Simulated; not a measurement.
LiHg: pressure against volume scale

All results are calculated. Periodic Kohn-Sham DFT of a crystal at fixed atoms, scaled to volume_scale times the given cell; pressure positive in compression, energy less spherical unpolarised free atoms, largest_vzz the field gradient of largest size among the nuclei.

The cell before it is scaled or strained (space group Pm-3m, No. 221):
```
LiHg
1.0
      3.2870     0.0000     0.0000
      0.0000     3.2870     0.0000
      0.0000     0.0000     3.2870
Li Hg
1 1
Direct
  0.00000 0.00000 0.00000
  0.50000 0.50000 0.50000
```

Settings of every row: method frozen-core PAW; functional PBEsol; relativity scalar; k mesh 12x12x12; filling fermi-dirac; smearing width 0.05 eV; wave cutoff 420 eV; paw set soft_2.

Atom start moment: 0 on all atoms.

Limits: PAW files made with PBE; no spin-orbit coupling on heavy atoms.

```
row  volume scale  V (Å³/atom)  pressure (GPa)
  1          0.94       16.692           1.537
  2          0.96       17.047           0.581
  3          0.98       17.402          -0.264
  4          0.99       17.579               ?
  5             1       17.757          -1.008
  6          1.01       17.935          -1.346
  7          1.02       18.112          -1.663
  8          1.04       18.467          -2.234
  9          1.06       18.822          -2.719
```

Question: what pressure should row 4 give?

Worked fit of pressure. Take u = (V_r/V)^(2/3) − 1 with V_r = 17.846 Å³ an atom, which is twice the finite (Eulerian) strain; such expansions in the strain, on which the Birch-Murnaghan equation of state is built, carry the rest volume and the bulk modulus. The shown rows have u = 0.04557, 0.03101, 0.01694, 0.00334, -0.00331, -0.00982, -0.02255, -0.03488. Least squares give pressure = −1.1813 + 50.869 × u + 192.74 × u² GPa; a straight line predicts inner rows, each left out in turn, worse (root mean square 0.098 against 0.0023 GPa). The rows lie off it by 0.000, 0.000, 0.000, 0.001, 0.002, -0.001, -0.004, 0.002. The pressure vanishes at u = 0.0215, or V = 17.29 Å³ an atom, and there the bulk modulus at fixed shape and fractions is B = −V dP/dV = (2/3)(1 + u) dP/du = 40.3 GPa. The withheld row has u = 0.0101, so the fit gives −1.1813 + 50.869 × (0.0101) + 192.74 × (0.0101)² = -0.648 GPa.

The calculation gave -0.647 GPa. The fit lies 0.001 GPa (0.023 % of the column's range) below it, one unit of the last digit.

Cost: 9 timed runs behind this (inputs of 2 atoms) took 2.1 to 9.8 s of wall time each (median 2.3 s), on one thread of Intel Xeon 6975P-C (Granite Rapids). Launch command: `dft run input.yaml --threads 1 --pin off --max-ram 3072MiB --backend cpu --events-out ev --progress --plain --runs-dir out`. The hosts were shared with other jobs. The program was a development build.
